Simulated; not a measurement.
LaNi2Si2 in the ThCr2Si2-type structure

**What was measured.** A cell as deposited of tetragonal LaNi2Si2 (space group I4/mmm), temperature not stated, from the Crystallography Open Database (1966), has a, c = 4.103, 9.698 Å and 16.33 Å³/atom.

The computed numbers are results of PBE, scalar-relativistic (collinear spin) in a plane-wave PAW code at 420 eV, Γ-centred 10×10×10 mesh, 0.05 eV Gaussian smearing; PAW files: the program's generated set soft_2.

```xyz
5
Lattice="-2.0595 2.0595 4.8452 2.0595 -2.0595 4.8452 2.0595 2.0595 -4.8452" Properties=species:S:1:pos:R:3 pbc="T T T"
La    0.0000    0.0000    0.0000
Ni    0.0000    2.0595    2.4226
Ni    2.0595    0.0000    2.4226
Si    0.0000    0.0000    3.5574
Si    0.0000    0.0000    6.1330
```

The start was a prototype's sites filled with these elements; the Crystallography Open Database holds the compound in this structure.

Magnetic state: non-magnetic, site spin moments none.

The geometry was relaxed with PBE and stays fixed; the gap of the first row includes a band path, the others are on their meshes. A negative pressure means that the level wants a smaller cell.

```json
{"level": "PBE", "k-mesh": "10×10×10", "gap (eV)": "metal", "P (GPa)": "0.0", "f electrons (Löwdin)": "0.20", "rough cost (core-min)": "–"}
```

Question: What do the gap and the pressure become under r²SCAN (10×10×10, 500 eV)?

Answer: Gap zero (metallic), pressure -1.7 GPa; cost about 4 core-minutes.

Question: Give the gap and the pressure for PBE with spin–orbit coupling, moments started along [001] (10×10×10).

Answer: Gap zero (metallic), pressure 0.0 GPa; cost roughly 9 core-minutes.

Question: What do the gap and the pressure become under LDA (10×10×10)?

Answer: Gap zero (metallic), pressure -7.8 GPa.

Question: Give the gap and the pressure for PBEsol (10×10×10).

Answer: Gap zero (metallic), pressure -4.6 GPa.

**Reading the ladder.**

To first order a pressure P at this geometry moves the equilibrium volume by ΔV/V ≈ P/B0, with B0 = 118 GPa from PBE's equation of state: r²SCAN −1.70/118.1 = −1.4 %, about 16.2 Å³/atom; PBEsol −4.62/118.1 = −3.9 %, about 15.8 Å³/atom; LDA −7.82/118.1 = −6.6 %, about 15.4 Å³/atom (from 16.44). These are estimates, not relaxations, and those over 6 % overshoot where the cell shrinks, since it stiffens.

The database's cell has 16.33 Å³/atom; among these estimates PBE comes closest, with r²SCAN about as close.

The pressures rise from LDA over PBEsol to PBE. The gradient terms favour an uneven density and so weaken the binding; PBEsol's are smaller than PBE's, and LDA has none.

**Comparison.** The computed cell (4.119, 9.690 Å, 16.44 Å³/atom) differs from the database's by +0.7 % in volume, about +0.2 % in length. PBE usually overestimates volumes by a few per cent.

Pressures are a third of the stress tensor's trace; costs are rough, on shared cores (Arm Neoverse V1).

LaNi2Si2 comes out as a metal at every level, as expected for a framework held together by Ni 3d–Si 3p covalency, with lanthanum acting largely as an electron donor. The small f count of 0.20 fits La³⁺ with an empty 4f shell and probably reflects hybridisation and projection tails rather than a localised f electron. The non-magnetic solution is plausible for nickel whose d states are mostly filled and broadened by silicon, which weakens the exchange instability.

Spin–orbit coupling leaves the pressure at 0.0 GPa. The bonding states are broad and mainly of Ni and Si character, so their small splittings hardly alter the cohesion.

The close match in volume hides a slight anisotropy: the computed a is longer than the deposited value, while c is marginally shorter. The Si–Si contact along c is stretched beyond a normal single bond, which suggests a weaker link between the Ni–Si layers. The pressures, being averages over directions, don't show how c/a would change with the functional.
